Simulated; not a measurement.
A plane-wave DFT run (scalar-relativistic PAW potentials unless the input names others): input and command.

```yaml
crystal:
  lattice:
    - [0.05912, 3.0418718, 3.0418718]
    - [3.0418718, 0.05912, 3.0418718]
    - [3.0418718, 3.0418718, 0.05912]
  atoms:
    - { symbol: Ca, position: [0.0, 0.0, 0.0] }
    - { symbol: Se, position: [0.5, 0.5, 0.5] }
basis:
  ecutwfc: 420
kpoints:
  mp_grid: { grid: [8, 8, 8] }
hamiltonian:
  xc: scan0x
scf:
  occupations: { method: gaussian, width: 0.02 }
  max_iter: 60
output:
  forces: true
  eigenvalues: true
  stress: true
```

```bash
dft run input.yaml --threads 1 --pin off --max-ram 1331MiB --backend cpu --events-out ev --progress --plain --runs-dir out
```

Problem. What is wrong with this input?

Solution. The program refuses it, because of an unknown functional (hamiltonian.xc: "pbesol" → "scan0x"). With the sound run's settings it is accepted.

Abridged log:
```
Error: YAML parse error: error: line 14 column 7: hamiltonian.xc: unknown variant `scan0x`, expected one of `lda`, `lda-pw`, `pw92`, `pbe`, `pbesol`, `rpbe`, `revpbe`, `blyp`, `pbe0`, `revpbe0`, `b3lyp`, `b3lyp5`, `hse06`, `wpbeh`, `hiss`, `lc_wpbe`, `cam_b3lyp`, `hf`, `r2scan`, `r2scanh`, `r2scan0`, `r2scan50`
  --> <input>:14:7
   |
12 |   mp_grid: { grid: [8, 8, 8] }
13 | hamiltonian:
14 |   xc: scan0x
   |       ^ hamiltonian.xc: unknown variant `scan0x`, expected one of `lda`, `lda-pw`, `pw92`, `pbe`, `pbesol`, `rpbe`, `revpbe`, `blyp`, `pbe0`, `revpbe0`, `b3lyp`, `b3lyp5`, `hse06`, `wpbeh`, `hiss`, `lc_wpbe`, `cam_b3lyp`, `hf`, `r2scan`, `r2scanh`, `r2scan0`, `r2scan50`
15 | scf:
16 |   occupations: { method: gaussian, width: 0.02 }
   |
```